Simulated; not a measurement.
Runs of the program on Cr. It takes space group P6_3/mmc (No. 194, hexagonal). The conventional cell has a = 2.714 Å, b = 2.714 Å, c = 4.410 Å, α = 90.00°, β = 90.00°, γ = 120.00°. Around Cr (site symmetry -6m2) lie 12 Cr at 2.71 Å. This isn't the form of Cr at room conditions, which is bcc.

| spin | fixed moment (μB) | pressure (GPa) | moment (μB) |
| --- | --- | --- | --- |
| collinear, program default start | 0.0 | -34.1 | 0.00 |
| collinear, ferromagnetic start | 12.0 | 100.9 | 12.00 |
| collinear, ferromagnetic start | 6.0 | (a) | 6.00 |
| collinear, ferromagnetic start | 9.0 | 45.4 | 9.00 |
| collinear, ferromagnetic start | 1.5 | -32.4 | 1.50 |
| collinear, ferromagnetic start | 7.5 | 21.1 | 7.50 |
| collinear, ferromagnetic start | 3.0 | -26.7 | 3.00 |
| collinear, ferromagnetic start | 4.5 | -15.6 | 4.50 |

Alike in all rows: task single point; level PBEsol; potentials or basis built-in PAW; cell as given; k mesh 9 × 9 × 5; cutoff (eV) 420; smearing fermi-dirac 0.05 eV.

**Question.** Estimate the missing entries.

**Answer.** (a) 0.8.

Caveats: the total moment is fixed, so each spin has its own Fermi level; the PAW data sets come from PBE, with cores solved anew for the run's functional, which leaves a small shift of forces and pressure; the thresholds are loose for stress; the pressure on the cell as given is tens of GPa (some runs).

Cost: 8 timed runs behind this (PBEsol single point; inputs of 2 atoms) needed 0.84 to 2.1 s of wall time each (median 1.6 s), on 2 threads of Arm Neoverse V1. Launch command: `dft run input.yaml --threads 2 --pin off --max-ram 5632MiB --backend cpu --events-out ev --progress --plain --runs-dir out`. The hosts were shared with other jobs. The program was a development build.
